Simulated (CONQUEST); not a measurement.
KI under changes of volume

One of the cells (44.091 Å³/atom); the others are scaled copies at fixed shape and fractional positions:

```
CELL_PARAMETERS angstrom
4.99610 0.00000 0.00000
0.00000 4.99610 0.00000
0.00000 0.00000 7.06555
ATOMIC_POSITIONS crystal
I 0.00000 0.00000 0.50000
I 0.50000 0.50000 0.00000
K 0.00000 0.00000 0.00000
K 0.50000 0.50000 0.50000
```

* Program: CONQUEST 1.3
* Functional: PBE
* Potentials or basis: PseudoDojo NC PBE, DZ, grid of 48 × 48 × 72 points
* k mesh: 6 × 6 × 4
* Occupations: fermi-dirac, width 0.05 eV
* Spin: no spin polarisation

| volume (Å³/atom) | energy over the lowest point (meV/atom) | pressure (GPa) | gap on the mesh (eV) |
| --- | --- | --- | --- |
| 41.445 | 24.61 | 1.9 | 4.12 |
| 42.327 | 15.16 | 1.5 | 4.05 |
| 43.209 | 8.12 | 1.0 | 3.99 |
| 44.091 | 3.77 | 0.6 | 3.93 |
| 44.973 | 1.20 | 0.3 | 3.87 |
| 45.854 | 0.00 | 0.0 | 3.82 |
| 46.736 | ? | ? | ? |

Question: What does the run at 46.736 Å³/atom give?

Answer: Energy over the lowest point 0.58 meV/atom; pressure -0.2 GPa; gap on the mesh 3.76 eV.

Worked out: A Birch-Murnaghan fit of order 3 (a polynomial in V^(-2/3)) to the other rows has its minimum at 46.22 Å³/atom, just outside them, with B0 = V·E''(V) = 10.2 GPa (rough, since the energies scatter). It gives 0.10 meV/atom at 46.736 Å³/atom, against the run's 0.58, and -dE/dV = -0.1 GPa, against -0.2. A straight line through the other rows of the gap, of slope -2.97 eV per unit of ln V, extrapolates to 3.76 eV, against the run's 3.76.

Energies are extrapolated to zero smearing.

Caveats: the atomic basis is small; spin-orbit coupling is left out, which moves the levels of the heavy elements; the basis of atomic orbitals isn't converged, which shifts pressures, moduli and gaps; the run breaks the cell's symmetry a little (some runs).

A mesh can miss the band edges.

Timing: 7 timed runs behind this (PBE equation of state) took 24 to 26 s of wall time each (median 26 s), on one thread of AMD EPYC 7B13 (Zen 3). Launch command: `OMP_NUM_THREADS=1 Conquest`. The hosts were shared with other jobs.
